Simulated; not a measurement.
Input and steps of a relaxation of cell and atoms on Pt3Te4 (started from an entry of an open crystallographic database) (r2SCAN+rVV10). It starts from the PBE-D3(BJ) minimum.

```yaml
crystal:
  lattice:
    - [2.0030750819, 1.1564759378, 11.6749909536]
    - [-2.0030750819, 1.1564759378, 11.6749909536]
    - [0.0, -2.3129518755, 11.6749909536]
  atoms:
    - { symbol: Te, position: [0.4445975447, 0.4445975447, 0.4445975447] }
    - { symbol: Te, position: [0.5554024553, 0.5554024553, 0.5554024553] }
    - { symbol: Te, position: [0.294026046, 0.294026046, 0.294026046] }
    - { symbol: Te, position: [0.705973954, 0.705973954, 0.705973954] }
    - { symbol: Pt, position: [0.0, 0.0, 0.0] }
    - { symbol: Pt, position: [0.1458955032, 0.1458955032, 0.1458955032] }
    - { symbol: Pt, position: [0.8541044968, 0.8541044968, 0.8541044968] }
kpoints:
  mp_grid: { grid: [6, 6, 6] }
hamiltonian:
  xc: r2scan
  dispersion: rvv10
  pseudopotentials: { paw: { folder: soft_1 } }
scf:
  occupations: { method: fermi_dirac, width: 0.02 }
relax:
  f_tol: 0.005
  cell: {}
output:
  write_density: true
  write_potential: true
  elf: true
  volumetric_format: npy
```

The trajectory has 7 recorded frames, each with positions in Å and forces in eV/Å. The last, and any step after a large change of cell, is solved on a basis re-selected at its cell; pressure is positive in compression.

Step 1: energy 0.0 meV/atom from step 1, largest force component 0.260 eV/Å, pressure +0.38 GPa
```xyz
7
Lattice="2.0031 1.1565 11.6750 -2.0031 1.1565 11.6750 0.0000 -2.3130 11.6750" Properties=species:S:1:pos:R:3:forces:R:3 pbc="T T T"
Te    0.0000    0.0000   15.5720    0.0000    0.0000    0.2596
Te    0.0000    0.0000   19.4530    0.0000    0.0000   -0.2596
Te    0.0000    0.0000   10.2983    0.0000    0.0000    0.2112
Te    0.0000    0.0000   24.7267    0.0000    0.0000   -0.2112
Pt    0.0000    0.0000    0.0000    0.0000    0.0000    0.0000
Pt    0.0000    0.0000    5.1100    0.0000    0.0000   -0.0186
Pt    0.0000    0.0000   29.9150    0.0000    0.0000    0.0186
```

Step 2 (rejected): energy +19.1 meV/atom from step 1, largest force component 0.843 eV/Å, pressure +1.11 GPa
```xyz
7
Lattice="2.0221 1.1675 12.1900 -2.0221 1.1675 12.1900 0.0000 -2.3350 12.1900" Properties=species:S:1:pos:R:3:forces:R:3 pbc="T T T"
Te    0.0000    0.0000   16.4576    0.0000    0.0000   -0.7373
Te    0.0000    0.0000   20.1124    0.0000    0.0000    0.7373
Te    0.0000    0.0000   10.8945    0.0000    0.0000   -0.8431
Te    0.0000    0.0000   25.6755    0.0000    0.0000    0.8431
Pt    0.0000    0.0000    0.0000    0.0000    0.0000    0.0000
Pt    0.0000    0.0000    5.4026    0.0000    0.0000   -0.2396
Pt    0.0000    0.0000   31.1673    0.0000    0.0000    0.2396
```

Step 3: energy -5.2 meV/atom from step 1, largest force component 0.079 eV/Å, pressure -0.08 GPa
```xyz
7
Lattice="2.0064 1.1584 11.9511 -2.0064 1.1584 11.9511 0.0000 -2.3167 11.9511" Properties=species:S:1:pos:R:3:forces:R:3 pbc="T T T"
Te    0.0000    0.0000   16.0062    0.0000    0.0000   -0.0272
Te    0.0000    0.0000   19.8470    0.0000    0.0000    0.0272
Te    0.0000    0.0000   10.5886    0.0000    0.0000   -0.0794
Te    0.0000    0.0000   25.2647    0.0000    0.0000    0.0794
Pt    0.0000    0.0000    0.0000    0.0000    0.0000    0.0000
Pt    0.0000    0.0000    5.2509    0.0000    0.0000   -0.0456
Pt    0.0000    0.0000   30.6023    0.0000    0.0000    0.0456
```

Step 4 (rejected): energy -4.9 meV/atom from step 1, largest force component 0.116 eV/Å, pressure +1.10 GPa
```xyz
7
Lattice="1.9906 1.1493 12.0536 -1.9906 1.1493 12.0536 0.0000 -2.2986 12.0536" Properties=species:S:1:pos:R:3:forces:R:3 pbc="T T T"
Te    0.0000    0.0000   16.1401    0.0000    0.0000   -0.0944
Te    0.0000    0.0000   20.0206    0.0000    0.0000    0.0944
Te    0.0000    0.0000   10.6782    0.0000    0.0000   -0.1164
Te    0.0000    0.0000   25.4826    0.0000    0.0000    0.1164
Pt    0.0000    0.0000    0.0000    0.0000    0.0000    0.0000
Pt    0.0000    0.0000    5.2919    0.0000    0.0000    0.0298
Pt    0.0000    0.0000   30.8689    0.0000    0.0000   -0.0298
```

Step 5: energy -5.7 meV/atom from step 1, largest force component 0.022 eV/Å, pressure +0.06 GPa
```xyz
7
Lattice="2.0007 1.1551 12.0015 -2.0007 1.1551 12.0015 0.0000 -2.3102 12.0015" Properties=species:S:1:pos:R:3:forces:R:3 pbc="T T T"
Te    0.0000    0.0000   16.0690    0.0000    0.0000   -0.0079
Te    0.0000    0.0000   19.9355    0.0000    0.0000    0.0079
Te    0.0000    0.0000   10.6281    0.0000    0.0000   -0.0222
Te    0.0000    0.0000   25.3765    0.0000    0.0000    0.0222
Pt    0.0000    0.0000    0.0000    0.0000    0.0000    0.0000
Pt    0.0000    0.0000    5.2701    0.0000    0.0000   -0.0071
Pt    0.0000    0.0000   30.7344    0.0000    0.0000    0.0071
```

Step 6: energy -5.7 meV/atom from step 1, largest force component 0.001 eV/Å, pressure -0.01 GPa
```xyz
7
Lattice="1.9990 1.1541 12.0408 -1.9990 1.1541 12.0408 0.0000 -2.3083 12.0408" Properties=species:S:1:pos:R:3:forces:R:3 pbc="T T T"
Te    0.0000    0.0000   16.1230    0.0000    0.0000   -0.0009
Te    0.0000    0.0000   19.9995    0.0000    0.0000    0.0009
Te    0.0000    0.0000   10.6630    0.0000    0.0000   -0.0006
Te    0.0000    0.0000   25.4595    0.0000    0.0000    0.0006
Pt    0.0000    0.0000    0.0000    0.0000    0.0000    0.0000
Pt    0.0000    0.0000    5.2877    0.0000    0.0000    0.0001
Pt    0.0000    0.0000   30.8347    0.0000    0.0000   -0.0001
```

Step 7: energy -5.9 meV/atom from step 1, largest force component 0.001 eV/Å, pressure 0.00 GPa
```xyz
7
Lattice="1.9990 1.1541 12.0408 -1.9990 1.1541 12.0408 0.0000 -2.3083 12.0408" Properties=species:S:1:pos:R:3:forces:R:3 pbc="T T T"
Te    0.0000    0.0000   16.1230    0.0000    0.0000   -0.0008
Te    0.0000    0.0000   19.9995    0.0000    0.0000    0.0008
Te    0.0000    0.0000   10.6630    0.0000    0.0000   -0.0004
Te    0.0000    0.0000   25.4595    0.0000    0.0000    0.0004
Pt    0.0000    0.0000    0.0000    0.0000    0.0000    0.0000
Pt    0.0000    0.0000    5.2877    0.0000    0.0000   -0.0001
Pt    0.0000    0.0000   30.8347    0.0000    0.0000    0.0001
```

The walk took 6 steps and changed the volume by +2.7 %. The last SCF, on a fresh basis, lies 5.9 meV an atom below the first. Final cell: the symmetry is R-3m (No. 166, trigonal); a = 3.998 Å, c = 36.122 Å in the conventional setting, 23.81 Å³ an atom. Te is surrounded by 3 Pt at 2.60 Å; Te is surrounded by 3 Pt at 2.69 Å; Pt is surrounded by 6 Te at 2.69 Å; Pt is surrounded by 3 Te at 2.60 Å and 3 Pt at 2.73 Å.

Run as `dft run input.yaml --threads 4 --pin off --max-ram 7372MiB --backend cpu --events-out ev --progress --plain --runs-dir out`.

Task: What wall time did it need on 4 threads of Intel(R) Xeon(R) 6975P-C (Granite Rapids) (shared host), load about 0.5 per core, and what peak of host memory did it reach?

Result: About 89 s, with a peak of 1.4 GiB.

(Simulation; spin polarisation is off.)

Where bands overlap the cell is a metal at that level, and these k meshes limit energies, forces and stress.

The PAW potentials are those of the set soft_1; totals can't be set beside those of other sets.
